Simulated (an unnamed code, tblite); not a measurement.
CaCd2P2: GFN2-xTB, run from Python

These are simulated results from tblite 0.8.0, not measurements. The cell began as a measured structure and was relaxed with r2SCAN in plane waves (unnamed code). All runs are without spin polarisation.

Space group P-3m1 (No. 164), trigonal; a = 4.288 Å, c = 7.041 Å in the conventional setting, 22.43 Å³ an atom. Ca has 6 P at 3.00 Å; Cd has 4 P at 2.62–2.80 Å; P has 4 Cd at 2.62–2.80 Å and 3 Ca at 3.00 Å.

tblite solves periodic systems at the zone centre alone, so the script builds a cluster of 3×3×2 conventional cells (90 atoms), which folds in a coarse mesh of k points.

The script, run.py:

```python
import json
from ase import Atoms
from ase.build import make_supercell
from ase.units import Bohr, GPa, Hartree
from tblite.interface import Calculator

atoms = Atoms(['Ca', 'Cd', 'Cd', 'P', 'P'],
              cell=[[4.28830009, 0.0, 0.0], [-2.14415005, 3.71377682, 0.0], [0.0, 0.0, 7.04130651]],
              scaled_positions=[[0.0, 0.0, 0.0], [0.333333333, 0.666666667, 0.638213018], [0.666666667, 0.333333333, 0.361786982], [0.333333333, 0.666666667, 0.240841528], [0.666666667, 0.333333333, 0.759158472]],
              pbc=True)
cluster = make_supercell(atoms, [[3, 0, 0], [0, 3, 0], [0, 0, 2]])
calc = Calculator('GFN2-xTB', cluster.numbers, cluster.positions / Bohr, lattice=cluster.cell[:] / Bohr, periodic=cluster.pbc)
calc.set('temperature', 0.02 / Hartree)
calc.set('max-iter', 150)
res = calc.singlepoint()
levels = res.get('orbital-energies') * Hartree
nv = round(res.get('orbital-occupations').sum() / 2)
cells = len(cluster) // len(atoms)
out = {'energy_per_cell': res.get('energy') * Hartree / cells, 'homo': levels[nv - 1], 'lumo': levels[nv],
       'stress': (-res.get('virial') * Hartree / cluster.get_volume() / GPa).tolist(), 'charges': res.get('charges')[:len(atoms)].tolist(), 'electrons': 2 * nv / cells}
json.dump(out, open('results.json', 'w'))
for key, value in out.items():
    print(key, value)
```

Command: `python run.py`.

What it printed:

```
------------------------------------------------------------
  cycle        total energy    energy error   density error
------------------------------------------------------------
      1     -106.2188591230  -1.0657605E+02   5.6814286E-01
      2     -113.3329669971  -7.1141079E+00   3.4994775E-01
      3     -96.67845305025   1.6654514E+01   6.3535229E-01
      4     -120.4506400845  -2.3772187E+01   1.6823984E-01
      5     -122.3915566294  -1.9409165E+00   5.1393025E-02
      6     -122.4223818957  -3.0825266E-02   7.0578341E-02
      7     -122.5198410950  -9.7459199E-02   6.1385253E-02
      8     -122.6116473041  -9.1806209E-02   2.6778717E-02
      9     -122.6092061108   2.4411933E-03   1.0956676E-02
     10     -122.6104507420  -1.2446311E-03   9.3114552E-03
     11     -122.6116192436  -1.1685017E-03   8.7034842E-03
     12     -122.6119156416  -2.9639800E-04   2.5689433E-03
     13     -122.6119127563   2.8853389E-06   1.5330929E-03
     14     -122.6119493100  -3.6553755E-05   4.0520182E-04
     15     -122.6119511400  -1.8299637E-06   3.5051823E-04
     16     -122.6119495269   1.6130770E-06   3.9494034E-04
     17     -122.6119516889  -2.1619977E-06   3.4042627E-04
     18     -122.6119548480  -3.1590886E-06   2.0105365E-04
     19     -122.6119551826  -3.3461426E-07   1.4665879E-04
     20     -122.6119550866   9.6086197E-08   1.6827150E-04
     21     -122.6119554492  -3.6265267E-07   4.0833271E-05
     22     -122.6119554242   2.4989561E-08   5.1653919E-05
     23     -122.6119554894  -6.5137698E-08   2.7677967E-05
     24     -122.6119555011  -1.1744902E-08   1.9451234E-05
------------------------------------------------------------

energy_per_cell -185.35784735238244
homo -9.028798797423049
lumo -7.648159148226378
stress [[3.762732101017679, -6.520516757789355e-05, -1.0553318958037945e-05], [-6.52051675776456e-05, 3.7626569868579747, -1.542167563576268e-05], [-1.0553318957918192e-05, -1.5421675635974902e-05, 4.012868115547235]]
charges [0.6964253086625268, 0.3909957450945366, 0.39100183240932207, -0.7392723940411892, -0.7392515552478311]
electrons 16.0
```

The cycle table is in hartree for the whole cluster, and the lines after it are in eV (the energy for one cell). The printed stress is in GPa and positive in compression, and the pressure is its mean diagonal.

GFN2-xTB gives a gap of 1.38 eV. On the same cell, plane-wave PBE (unnamed code, 12×12×4 k points and the special points) gives a gap of 0.87 eV and r2SCAN a gap of 1.34 eV; on shared hosts these took about 20 and 51 core-seconds on the 5-atom cell. Semilocal gaps usually lie below measured ones. xTB was fitted to molecules, so gaps, charges and pressures of solids can be far off, and the gap also depends on the size of the cluster.

The same script was run on cells scaled at fixed shape and fractional coordinates:

| volume (Å³/atom) | energy (meV/atom) | pressure (GPa, positive in compression) | gap (eV) |
| --- | --- | --- | --- |
| 19.74 | 125.4 | 12.13 | 2.19 |
| 21.08 | 45.8 | 7.20 | 1.86 |
| 22.43 | 0.0 | 3.85 | 1.38 |
| 23.77 | -21.3 | 1.36 | 0.78 |
| 25.12 | -50.8 | -0.57 | 0.32 |

The pressure crosses zero near 24.7 Å³/atom, but the curve is too rough for a fit. Between some volumes the energy jumps against the pressure, likely to another self-consistent state.

xTB was fitted mostly to molecules, and a small cluster samples few k points, so gaps, pressures and kinks along a curve can be far from a solid's.

The runs are scalar-relativistic, without spin-orbit coupling.
